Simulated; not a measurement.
## SCF settings study, K2Sn2O3

The cell (7 atoms) is K2Sn2O3 as a measured crystal structure (space group R-3m). Source: COD entry 1527186; the sample's temperature and pressure aren't taken into account, and it need not be the stable phase.

```
CELL_PARAMETERS angstrom
3.00050 1.73234 4.77567
-3.00050 1.73234 4.77567
0.00000 -3.46468 4.77567
ATOMIC_POSITIONS crystal
O 0.00000 0.00000 0.50000
O 0.50000 0.00000 0.00000
O 0.00000 0.50000 0.00000
Sn 0.24013 0.24013 0.24013
Sn 0.75987 0.75987 0.75987
K 0.00000 0.00000 0.00000
K 0.50000 0.50000 0.50000
```

Numbers behind element symbols give the atom's place in this list.

Computed with DFT, r2SCAN, PAW, plane waves, scalar-relativistic.

- Plane-wave cutoff: 500 eV
- k-point mesh: 4×4×4 (Γ-centred)
- Occupations: Fermi–Dirac smearing, 0.05 eV
- Valence electrons: 64
- Spin: off

The starting density is a sum of atomic densities corrected by a trained network, so it is already close to self-consistency.

Gaps of semilocal functionals run low against measured ones.

The run was started with:
```sh
dft run input.yaml --threads 2 --pin off --max-ram 5120MiB --backend cpu --events-out ev --progress --plain --runs-dir out
```

Machine: 2 threads of Intel(R) Xeon(R) 6975P-C (Granite Rapids), with other jobs on the host.

Each row changes the named settings. The search for lower states is off throughout, and rows that name a mixer don't switch to direct minimisation unless they say so. “A, then B” is a new run with the settings A changed by B. Counts include iterations that the program adds to test a close or to solve more bands, and some failed runs stop two short of their limit.

| settings | iteration limit | outcome | wall time (s) | result against the default run |
| --- | --- | --- | --- | --- |
| default SCF settings | default | converged in 7 iterations | 3.9 | reference |
| tetrahedron occupations | 80 | converged in 7 iterations | 4 | free energy unchanged, zero-width estimate unchanged |
| density-residual threshold 1e-4 eV | default | converged in 6 iterations | 3 | the same free energy, the program's other tests kept it going past the loose threshold |
| Fermi–Dirac width 0.01 eV, no switch to direct minimisation | 80 | converged in 8 iterations | 3.4 | free energy unchanged, zero-width estimate unchanged |
| linear mixing, β 0.9, no preconditioner | 80 | not converged after 80 iterations | 140 | cycles |
| linear mixing, β 0.9, no preconditioner, then a switch to direct minimisation allowed after 20 iterations, with a limit of 80 | 80 | converged in 30 iterations | 68 | the same free energy |
| linear mixing, β 0.9, no preconditioner, then β lowered to 0.225 | 80 | converged in 25 iterations | 6.5 | the same free energy |
| linear mixing, β 0.9, no preconditioner, then Kerker preconditioner added | 80 | converged in 26 iterations | 7.3 | the same free energy |
| linear mixing, β 0.9, no preconditioner, then mixing history raised to 8 | 80 | converged in 7 iterations | 3.4 | the same free energy |
| cutoff 520 eV | default | converged in 7 iterations | 3.4 | free energy shifted by -0.3 meV/atom |
| 0 bands beyond the filled ones | 80 | input refused | 0.1 | inconsistent input (scf.n_extra_bands, scf.occupations.method): n_bands = 32 leaves no empty band above the 32 bands per channel that the deck's 64 electrons occupy, [...] |
| 0 bands beyond the filled ones, then 12 bands beyond the filled ones | 80 | converged in 7 iterations | 3.3 | the same free energy |
| Methfessel–Paxton smearing, width 0.15 eV | 80 | converged in 7 iterations | 3 | free energy unchanged, zero-width estimate unchanged |
| cold smearing, width 0.8 eV | 80 | converged in 14 iterations | 5 | free energy unchanged, zero-width estimate unchanged, the program narrowed the width to 0.19 eV on its way |
| direct minimisation | 150 | converged in 7 iterations | 11 | the same free energy |

With the default settings (MSR1 mixing, preconditioner Resta) the run converges, with a gap of 1.36 eV on the k-mesh. At the default threshold and band count the same state takes 7 iterations at best (“default SCF settings”) and 30 at worst (“linear mixing, β 0.9, no preconditioner, then a switch to direct minimisation allowed after 20 iterations, with a limit of 80”). 2 of 15 runs gave no result.
